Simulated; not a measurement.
**CuPd, one cell by several methods**

```xyz
2
Lattice="3.0339 0.0000 0.0000 0.0000 3.0339 0.0000 0.0000 0.0000 2.8984" Properties=species:S:1:pos:R:3 pbc="T T T"
Cu    0.0000    0.0000    0.0000
Pd    1.5169    1.5169    1.4492
```

Atom numbers follow the list: Cu1, Pd2.

The conventional cell has a = 3.034 Å, b = 3.034 Å, c = 2.898 Å, α = 90.00°, β = 90.00°, γ = 90.00°. Cu (atom 1) is surrounded by 8 Pd at 2.59 Å and 2 Cu at 2.90 Å. Pd (atom 2) is surrounded by 8 Cu at 2.59 Å and 2 Pd at 2.90 Å.

The cell is COD entry 9008813, as deposited and not checked against the literature; nothing was relaxed. The listed cell was then made from it by scaling, straining or moving an atom.

Spin polarisation is left out, and whether a magnetic state lies lower isn't shown here.

All numbers are computed: DFT, PBE, PAW with the program's default frozen-core files, scalar-relativistic; DFT, PBE, all-electron LAPW, scalar-relativistic.

For PAW: a Γ-centred 14×14×14 k mesh, Fermi–Dirac smearing of 0.05 eV, cutoff 420 eV, no spin polarisation. LAPW targets a basis error of 0.25 meV/atom. The runs share mesh, smearing and spin set-up. Plane-wave (PAW) pressures include the program's estimate of the Pulay term.

Stress and pressure are positive in compression.

The change that made this cell: z strained by -3 % at fixed volume.

PAW results:

```json
{"quantity": "pressure (GPa)", "PAW": "4.48"}
{"quantity": "stress xx (GPa)", "PAW": "3.88"}
{"quantity": "stress zz (GPa)", "PAW": "5.69"}
```

What does all-electron LAPW give for the same quantities?


```tsv
quantity	LAPW
pressure (GPa)	4.42
stress xx (GPa)	3.82
stress zz (GPa)	5.63
```

Of two timed runs behind this (inputs of 2 atoms), the shorter took 11 s of wall time and the longer 2.3 min, on one thread of Arm Neoverse V1. Launch command: `dft run input.yaml --threads 1 --pin off --max-ram 2048MiB --backend cpu --events-out ev --progress --plain --runs-dir out`. The hosts were shared, so the times are rough. The program was a development build.
